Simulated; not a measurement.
YSb:

```
Sb Y
1.0
     0.00000    3.09500    3.09500
     3.09500    0.00000    3.09500
     3.09500    3.09500    0.00000
Sb Y
1 1
Direct
  0.00000 0.00000 0.00000
  0.50000 0.50000 0.50000
```

Base run:

- Program: an electronic-structure code
- Functional: PBEsol
- Potentials or basis: all-electron LAPW, scalar-relativistic
- Cutoff: 182 eV
- Density cutoff: 730 eV
- Basis error allowed: 0.001 eV/atom
- k mesh: 8 × 8 × 8
- Occupations: fermi-dirac, width 0.05 eV
- Spin: no spin polarisation

Its results: pressure -2.1 GPa.

Question: The run is repeated on the same cell with these changes: potentials or basis from all-electron LAPW, scalar-relativistic to all-electron LAPW, non-relativistic. What comes out?

Answer: Pressure -1.2 GPa.

Caveats: relativity is left out, which matters for the heavier elements (some runs).

Not every run made on this cell is shown here.

Timing: of two timed runs behind this (PBEsol band structure), the shorter needed 9.3 s of wall time and the longer 14 s, on one thread of Arm Neoverse V2 or Intel Xeon Platinum 8488C (Sapphire Rapids). Shared hosts; development build.
